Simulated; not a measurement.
## MnAu4

The computed numbers are results of PBE, scalar-relativistic (collinear spin) in a plane-wave PAW code at 420 eV, Γ-centred 8×8×8 mesh, 0.05 eV Gaussian smearing. The datasets are the program's generated set soft_2.

Space group I4/m (No. 87). a = 6.567 Å, b = 6.567 Å, c = 4.017 Å, α = 90.00°, β = 90.00°, γ = 90.00°
```csv
atom,site,symmetry,x,y,z
Au,8h,m..,0.7948,0.6015,0.0000
Mn,2a,4/m..,0.0000,0.0000,0.0000
```

The chain of runs began from a structure of the Materials Project database, expanded in volume; all values here are this work's own. Such entries can be computed or ordered models and not known phases.

Magnetic state: ferromagnetic, site spin moments Mn 4.05 μB.

Task: Which orbitals carry the states at the Fermi level, and how many states are there?

Result: Within 0.1 eV of it: Mn 3d 36 %, Au 6s 31 %, Au 5d 24 % (shares among the projected shells, which hold 77 % of the states there). The density of states at the Fermi level is about 1.7 states/eV per cell, averaged over 0.3 eV.

Density of states (tetrahedra, averaged over 0.4 eV; states/eV per cell of 5 atoms; energy in eV from the Fermi level; projections on Löwdin-orthogonalised atomic orbitals, summed over sites):

```tsv
E	total	Au 5d down	Au 5d up	Au 6s	Mn 3d up	Mn 3d down
-6.45	5.4	1.7	2.1	1.2	0.1	0.0
-6.05	10.1	4.1	4.3	1.0	0.2	0.1
-5.65	8.9	4.2	3.7	0.5	0.2	0.1
-5.25	8.4	3.9	3.9	0.3	0.2	0.0
-4.85	9.2	4.2	4.3	0.3	0.2	0.1
-4.45	11.6	5.2	5.4	0.4	0.3	0.1
-4.05	10.4	4.5	4.6	0.4	0.6	0.1
-3.65	9.0	4.2	3.5	0.3	0.7	0.1
-3.25	11.2	4.8	4.8	0.3	1.0	0.1
-2.85	7.7	3.8	2.5	0.2	1.0	0.1
-2.45	9.4	3.4	3.3	0.2	2.2	0.1
-2.05	8.6	2.0	3.3	0.3	2.9	0.0
-1.65	4.8	0.8	1.5	0.5	1.8	0.1
-1.25	1.9	0.4	0.3	0.5	0.3	0.2
-0.85	1.8	0.3	0.3	0.5	0.2	0.2
-0.45	1.9	0.2	0.2	0.5	0.1	0.4
-0.05	1.7	0.1	0.2	0.4	0.1	0.4
0.35	1.4	0.1	0.2	0.3	0.1	0.3
0.75	1.8	0.1	0.1	0.3	0.0	0.6
1.15	5.1	0.4	0.1	0.5	0.0	3.4
1.55	4.9	0.3	0.1	0.5	0.0	3.3
1.95	2.5	0.1	0.1	0.5	0.0	1.1
2.35	1.6	0.1	0.1	0.5	0.0	0.4
2.75	1.3	0.0	0.1	0.5	0.0	0.2
3.15	1.7	0.0	0.1	0.6	0.0	0.3
3.55	1.8	0.0	0.1	0.7	0.0	0.2
3.95	1.7	0.0	0.0	0.6	0.0	0.2
```

For elements this heavy, spin–orbit coupling would shift levels and gaps; it isn't included here. The run wasn't fully tested for a lower electronic state. Site moments are of spin, integrated over atomic spheres.

Time and hardware: the run behind this (5 atoms in its input, 2 SCF iterations) took 81 s of wall time on 4 threads of Arm Neoverse V1, with a peak memory of 1.8 GiB. Command: `dft run input.yaml --threads 4 --pin off --max-ram 7168MiB --backend cpu --events-out ev --progress --plain --runs-dir out`. The host was shared, so the time is rough. The program was a development build.
